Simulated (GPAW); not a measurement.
# GaSb (F-43m) in GPAW: notebook

The runs below take GaSb through single point, with LDA, PBE.

All numbers are computed with GPAW 26.7.0; they aren't measurements. Logs are shortened: lines on timing, memory, paths and dates and some standing lists are left out, and cuts for length are marked. The log counts tension as positive stress, the text compression.

**Experimental background.**

From a printed reference work, data compilation, for a bulk crystal of GaSb at 4.2 K: band gap 0.811 eV (direct).

The runs below are set against these values where they give the same quantity.

## Step 1: Starting point

It takes space group F-43m (No. 216, cubic). Conventional cell: a = 6.118 Å, b = 6.118 Å, c = 6.118 Å, α = 90.00°, β = 90.00°, γ = 90.00°. Sb (site symmetry -43m) is surrounded by 4 Ga at 2.65 Å. Around Ga (site symmetry -43m) lie 4 Sb at 2.65 Å.

## Step 2: Single point, LDA (atoms moved at random, drawn with an rms of 0.02 Å)

Input file run.py:

```python
from ase.dft.bandgap import bandgap
from ase.io import read, write
from ase.units import GPa
from gpaw import GPAW, PW

atoms = read('GaSb.cif')

calc = GPAW(mode=PW(500),
            xc='LDA',
            kpts={'size': (6, 6, 6), 'gamma': True},
            occupations={'name': 'fermi-dirac', 'width': 0.01},
            nbands=18,
            convergence={'density': 1e-05, 'energy': 1e-05},
            maxiter=150,
            txt='gpaw.txt')
atoms.calc = calc
energy = atoms.get_potential_energy()
forces = atoms.get_forces()
stress = atoms.get_stress()
calc.write('gs.gpw')
write('result.traj', atoms)
print(f'Energy: {energy:.6f} eV')
print('Forces (eV/A):')
print(forces.round(4))
print('Stress (GPa):', (stress / GPa).round(3))
print('Fermi level:', round(calc.get_fermi_level(), 4), 'eV')
print(f'Gap: {bandgap(calc)[0]:.4f} eV, direct: {bandgap(calc, direct=True)[0]:.4f} eV')
```

Input file GaSb.cif:

```cif
data_GaSb
_cell_length_a 4.32607929
_cell_length_b 4.32607929
_cell_length_c 4.32607929
_cell_angle_alpha 60.00000000
_cell_angle_beta 60.00000000
_cell_angle_gamma 60.00000000
_space_group_name_H-M_alt 'P1'
_space_group_name_Hall 'P 1'
_space_group_IT_number 1
loop_
_space_group_symop_operation_xyz
'x,y,z'
loop_
_atom_site_label
_atom_site_type_symbol
_atom_site_symmetry_multiplicity
_atom_site_Wyckoff_symbol
_atom_site_fract_x
_atom_site_fract_y
_atom_site_fract_z
_atom_site_occupancy
Sb1 Sb 1 a 0.7501410000 0.7535130000 0.7504090000 1
Ga1 Ga 1 a 0.9997110000 0.0001660000 0.9983520000 1
```

Potentials or basis: the program's PAW data sets (release 1.2.1) made for this functional, pw.

Started as:

```bash
$ OMP_NUM_THREADS=1 python run.py
```

gpaw.txt:

```text
__  _  _
 | _ |_)|_||  |
 |__||  | ||/\| - 26.7.0

Input parameters:
  mode=PW(ecut=500.0),
  convergence={'density': 1e-05, 'energy': 1e-05},
  kpts=MonkhorstPack(size=(6, 6, 6), gamma=True),
  maxiter=150,
  nbands=18,
  occupations=Occupations(name='fermi-dirac', width=0.01),
  xc=XC(name='LDA')

Diagonalizing LCAO Hamiltonian
Converting LCAO to pw mode

       GaSb

Atoms  # Å, Bohr magnetons
|   | symbol |        x |        y |        z |    initial magnetic moments |
|---|--------|----------|----------|----------|-----------------------------|
| 0 |     Sb | 6.498212 | 3.760167 | 2.650616 | ( 0.0000,  0.0000,  0.0000) |
| 1 |     Ga | 6.484663 | 1.247395 | 3.526408 | ( 0.0000,  0.0000,  0.0000) |

Unit cell  # Å
| periodic |        x |        y |        z |  lengths |    angles |
|----------|----------|----------|----------|----------|-----------|
|      yes | 4.326079 | 0.000000 | 0.000000 | 4.326079 | 60.000000 |
|      yes | 2.163040 | 3.746495 | 0.000000 | 4.326079 | 60.000000 |
|      yes | 2.163040 | 1.248832 | 3.532229 | 4.326079 | 60.000000 |

Number of symmetries: 1
Symmetry operations  # r_c * U_cc + t_c -> r_c
|   | kind |            matrix            |
|---|------|------------------------------|
| 0 |  E   |  1, 0, 0,  0, 1, 0,  0, 0, 1 |

BZ-sampling:
  Number of BZ points: 216
  Number of IBZ points: 112

  Monkhorst-Pack size: [6, 6, 6]
  Monkhorst-Pack shift: [0.08333333333333333, 0.08333333333333333, 0.08333333333333333]

K-points  # in reciprocal-cell coordinates
|     |                                coordinates |     weight |
|-----|--------------------------------------------|------------|
|   0 | (  0.00000000,   0.00000000,   0.00000000) | 0.00462963 |
|   1 | (  0.00000000,   0.00000000,   0.16666667) | 0.00925926 |
|   2 | (  0.00000000,   0.00000000,   0.33333333) | 0.00925926 |
|   3 | (  0.00000000,   0.00000000,   0.50000000) | 0.00462963 |
|   4 | (  0.00000000,   0.16666667,  -0.33333333) | 0.00925926 |
|   5 | (  0.00000000,   0.16666667,  -0.16666667) | 0.00925926 |
|   6 | (  0.00000000,   0.16666667,   0.00000000) | 0.00925926 |
|   7 | (  0.00000000,   0.16666667,   0.16666667) | 0.00925926 |
|   8 | (  0.00000000,   0.16666667,   0.33333333) | 0.00925926 |
|   9 | (  0.00000000,   0.16666667,   0.50000000) | 0.00925926 |
| ... |                                            |            |
| 111 | (  0.50000000,   0.50000000,   0.50000000) | 0.00462963 |

Plane wave coefficients: 1464
Cutoff: 500.0 eV

Spin-components: 1 (collinear spins)
Bands:           18
Projectors:      11
Spin-degeneracy: 2
Datatype:        complex128

Density:
  Valence electrons: 18.0
  Components: 1
  Grid points: [24 24 24]
  Charge: 0.0  # |e|

Potential:
  Grid points: [24 24 24]

species:
  Sb:
    name:    Antimony
    Z:       51.0
    valence: 15
    core:    36
    charge:  0.0  # [|e|]
    compensation charges:
      type: gauss
      rc: 0.36  # [Å]
      lmax: 2
    cutoffs:
      filter: 2.23  # [Å]
      core: 2.23  # [Å]
    projectors
    | kind |    occ | energy [eV] | rcut [Å] |
    |------|--------|-------------|----------|
    |   5s |  2.000 |     -13.069 |    1.154 |
    |   5p |  3.000 |      -4.994 |    1.233 |
    |   4d | 10.000 |     -33.564 |    1.196 |
    |    s |        |      14.142 |    1.154 |
    |    p |        |      22.217 |    1.233 |
    |    d |        |      -6.353 |    1.196 |

    Using partial waves for Sb as LCAO basis

  Ga:
    name:    Gallium
    Z:       31.0
    valence: 3
    core:    28
    charge:  0.0  # [|e|]
    compensation charges:
      type: gauss
      rc: 0.37  # [Å]
      lmax: 2
    cutoffs:
      filter: 2.06  # [Å]
      core: 4.17  # [Å]
    projectors
    | kind |    occ | energy [eV] | rcut [Å] |
    |------|--------|-------------|----------|
    |   4s |  2.000 |      -9.167 |    1.164 |
    |   4p |  1.000 |      -2.734 |    1.164 |
    |    s |        |      18.045 |    1.164 |
    |    p |        |      24.478 |    1.164 |
    |    d |        |       0.000 |    1.164 |

    Using partial waves for Ga as LCAO basis

Reference energy: -228940.492409  # eV

eigensolver:
  PPCG
  Converge bands: occupied
  niter=2

density mixing:
  MSR1-Mixer
  Pratt-step length: 0.05
  Maximum mixing coefficient: 0.75
  Old densities: 10
  SVD Regularization: 0.005
  Good broyden scale: 1.0
  Trust region scale: 1.0
  Backstep threshold: 4.0
  History deletion threshold: 6.0
  Fourier metric: weight=20.0, sigma=0.015

occupation numbers:
  Fermi-Dirac:
    width: 0.0100  # eV

poisson solver:
  ecut: 4000.0  # eV

xc functional:
  name: None

convergence criteria:
- Maximum integral of absolute [dens]ity change: 1e-05 electrons / valence electron
- Maximum [total energy] change in last 3 cyles: 1e-05 eV / valence electron
- Maximum integral of absolute [eigenst]ate change: 4e-08 eV^2 / valence electron
maximum number of iterations: 150

SCF iterations
|iter     | |      energy | eigst |  dens |
|---------|-|-------------|-------|-------|
|iter:   1| |   -9.005618 | +0.16 |       |
|iter:   2| |   -9.002433 | -2.04 | -1.28 |
|iter:   3| |   -8.938219 | -2.60 | -1.31 |
|iter:   4| |   -8.935669 | -3.31 | -1.88 |
|iter:   5| |   -8.935854 | -4.48 | -2.64 |
|iter:   6| |   -8.935894 | -5.30 | -3.07 |
|iter:   7| |   -8.935894c| -6.77 | -4.25 |
|iter:   8| |   -8.935894c| -7.86c| -4.77 |
|iter:   9| |   -8.935894c| -8.28c| -5.33c|

Converged in 9 steps
Energy contributions relative to reference atoms: (reference = -228940.492409)

Energy contributions:
  Kinetic:          10.752684
  Coulomb:          -9.559099
  Zero:              0.209000
  External:          0.000000
  Xc:              -10.338433
  Entropy:          -0.000094
  Spinorbit:         0.000000
  ----------------------------
  Free energy:      -8.935941
  Extrapolated:     -8.935894

dipole moment: (17.686587, -2.580911, 11.707566)  # |e|*Ang

Fermi level: 4.602
Eigenvalues  # (at kpt = [0.000, 0.000, 0.000])
| band index |      eig [eV] | occ [0-2] |
|------------|---------------|-----------|
|          0 |       -24.063 |     2.000 |
|          1 |       -24.061 |     2.000 |
|          2 |       -24.061 |     2.000 |
|          3 |       -24.043 |     2.000 |
|          4 |       -24.043 |     2.000 |
|          5 |        -6.938 |     2.000 |
|          6 |         4.446 |     2.000 |
|          7 |         4.495 |     2.000 |
|          8 |         4.589 |     1.593 |
|          9 |         4.616 |     0.407 |
|         10 |         7.331 |     0.000 |
|         11 |         7.353 |     0.000 |
|         12 |         7.427 |     0.000 |
|         13 |        10.207 |     0.000 |
|         14 |        13.382 |     0.000 |
|         15 |        13.382 |     0.000 |
|         16 |        14.019 |     0.000 |
|         17 |        14.046 |     0.000 |

Gap: 0.027 eV
Transition (v -> c):
  (s=0, k=0, n=8, [0.00, 0.00, 0.00]) -> (s=0, k=0, n=9, [0.00, 0.00, 0.00])
No difference between direct/indirect transitions

Forces  # eV/Ang
|        x |        y |        z |
|----------|----------|----------|
| -0.10570 | -0.09949 | -0.05385 |  # Sb   0
|  0.10571 |  0.09948 |  0.05385 |  # Ga   1

Stress tensor  # eV/Ang^3
|         x |         y |         z |
|-----------|-----------|-----------|
|  0.010489 | -0.001330 | -0.000893 |
| -0.001330 |  0.013315 | -0.001129 |
| -0.000893 | -0.001129 |  0.013404 |

# Writing to gs.gpw (mode='')
```

Wall time 56 s (1 thread of Arm Neoverse V1, shared host); peak memory 0.22 GiB.

What came out:

| Item | Value |
| --- | --- |
| Free energy | -8.9359 eV |
| Pressure | -2.0 GPa |
| Largest force | 0.155 eV/Å |
| Band gap on the k mesh | 0.03 eV, direct |

Forces on the atoms (eV/Å):
```
Sb  -0.106 -0.099 -0.054
Ga   0.106  0.099  0.054
```

Levels at points of the mesh, in eV from the valence-band top:
| k point | band 5 | band 6 | band 7 | band 8 | band 9 | band 10 | band 11 | band 12 | band 13 | band 14 |
| --- | --- | --- | --- | --- | --- | --- | --- | --- | --- | --- |
| (0.00, 0.00, 0.00) | -28.63 | -11.53 | -0.14 | -0.09 | 0.00 | 0.03 | 2.74 | 2.76 | 2.84 | 5.62 |
| (0.00, 0.00, 0.50) | -28.63 | -9.98 | -6.37 | -1.21 | -1.12 | 0.28 | 3.68 | 3.81 | 6.34 | 9.22 |
| (0.00, 0.50, 0.00) | -28.63 | -9.98 | -6.35 | -1.21 | -1.13 | 0.27 | 3.68 | 3.80 | 6.33 | 9.23 |
| (0.00, 0.50, 0.50) | -28.63 | -9.17 | -6.83 | -2.60 | -2.56 | 0.83 | 1.17 | 8.61 | 8.68 | 9.93 |
| (0.50, 0.00, 0.00) | -28.63 | -9.97 | -6.39 | -1.21 | -1.12 | 0.29 | 3.68 | 3.82 | 6.34 | 9.21 |
| (0.50, 0.00, 0.50) | -28.63 | -9.17 | -6.83 | -2.59 | -2.57 | 0.84 | 1.16 | 8.63 | 8.66 | 9.93 |
| (0.50, 0.50, 0.00) | -28.63 | -9.17 | -6.83 | -2.59 | -2.57 | 0.84 | 1.16 | 8.62 | 8.67 | 9.93 |
| (0.50, 0.50, 0.50) | -28.63 | -9.94 | -6.47 | -1.17 | -1.15 | 0.34 | 3.75 | 3.79 | 6.37 | 9.16 |

Caveat: the cutoff is short for stress and forces, so pressures can be off by a GPa or more; spin-orbit coupling is left out, which moves the levels of the heavy elements. A k mesh can miss the band edges.

(Part 1 of 2 ends here.)
